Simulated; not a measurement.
**CuCl: stress in a strained cell**

CuCl is deformed so: zz strain of +1 %. What stress and forces result, by LAPW, PAW and all-electron datasets made for the crystal?

Program: an electronic-structure code. Level of theory: DFT PBE, scalar-relativistic. These are calculated values, not measurements.

## (1) The starting structure

It takes space group F-43m (No. 216, cubic). Conventional cell: a = 5.420 Å, b = 5.420 Å, c = 5.420 Å, α = 90.00°, β = 90.00°, γ = 90.00°. Cu (site symmetry -43m) has 4 Cl at 2.35 Å as nearest neighbours. Cl (site symmetry -43m) has 4 Cu at 2.35 Å as nearest neighbours.

Structure file:

```xyz
2
Lattice="0.0000 2.7101 2.7101 2.7101 0.0000 2.7101 2.7101 2.7101 0.0000" Properties=species:S:1:pos:R:3 pbc="T T T"
Cu    0.0000    0.0000    0.0000
Cl    4.0652    4.0652    4.0652
```

Atoms are numbered in the order of the input: Cu1, Cl2.

## (2) The deformed structure

Space group F-43m before, I-4m2 after.

## (3) Full-potential LAPW

input.yaml

```yaml
crystal:
  lattice:
    - [0.0, 2.7101, 2.737201]
    - [2.7101, 0.0, 2.737201]
    - [2.7101, 2.7101, 0.0]
  atoms:
    - { symbol: Cu, position: [0.0, 0.0, 0.0] }
    - { symbol: Cl, position: [0.75, 0.75, 0.75] }
kpoints:
  mp_grid: { grid: [11, 11, 11] }
  band_path:
    path:
      - [0.0, 0.0, 0.0]
      - [0.5, 0.0, 0.5]
      - [0.75, 0.25, 0.5]
      - [0.5, 0.5, 0.5]
      - [0.0, 0.0, 0.0]
      - [0.5, 0.5, 0.0]
      - [0.6274629938, 0.6274629938, 0.2549259876]
      - [0.3725370062, 0.3725370062, 0.7450740124]
      - [0.0, 0.0, 0.0]
    npoints: 5
scf:
  occupations: { method: fermi_dirac, width: 0.03 }
hamiltonian:
  xc: pbe
  pseudopotentials: { kind: all_electron, lapw: { basis_error: 0.00025 } }
output:
  forces: true
  stress: true
  eigenvalues: true
```

Run with:

```console
dft run input.yaml --threads 1 --pin off --max-ram 3072MiB --backend cpu --events-out ev --progress --plain --runs-dir out
```

## (4) PAW with frozen cores

input.yaml

```yaml
crystal:
  lattice:
    - [0.0, 2.7101, 2.737201]
    - [2.7101, 0.0, 2.737201]
    - [2.7101, 2.7101, 0.0]
  atoms:
    - { symbol: Cu, position: [0.0, 0.0, 0.0] }
    - { symbol: Cl, position: [0.75, 0.75, 0.75] }
kpoints:
  mp_grid: { grid: [11, 11, 11] }
scf:
  occupations: { method: fermi_dirac, width: 0.03 }
hamiltonian:
  xc: pbe
  pseudopotentials: { kind: paw }
output:
  forces: true
  stress: true
  eigenvalues: true
  efg: { contact_densities: true }
  write_density: true
  write_potential: true
  elf: true
  volumetric_format: npy
```

## (5) All-electron PAW on datasets made for the crystal

Changes to input.yaml since step 4:

```diff
@@ -14,3 +14,3 @@
   xc: pbe
-  pseudopotentials: { kind: paw }
+  pseudopotentials: { kind: all_electron, datasets: crystal }
 output:
@@ -20,5 +20 @@
   efg: { contact_densities: true }
-  write_density: true
-  write_potential: true
-  elf: true
-  volumetric_format: npy
```

(Steps that only read results are left out.)

**Question.** What will these runs give? Wanted: pressure; largest shear or deviatoric stress.

As calculated:

```
                                 quantity                                              value
                                 pressure  LAPW -0.34, PAW -0.38, crystal datasets -0.34 GPa
largest shear or deviatoric stress (LAPW)                                           0.09 GPa
```

What this shows: The largest part of the stress beyond the pressure is 0.09 GPa in size, in the zz component; the atoms are carried along and not relaxed. No run of the undeformed cell stands beside it, so the pressure holds what the given cell had before the change. PAW: stress within 0.03 GPa of LAPW. Crystal datasets: stress within 0.01 GPa of LAPW.

Run times: 3 timed runs behind this (inputs of 2 atoms) took 20 s to 1.8 min of wall time each, on one thread of Arm Neoverse N1. The hosts were shared, so the times are rough. The program was a development build.
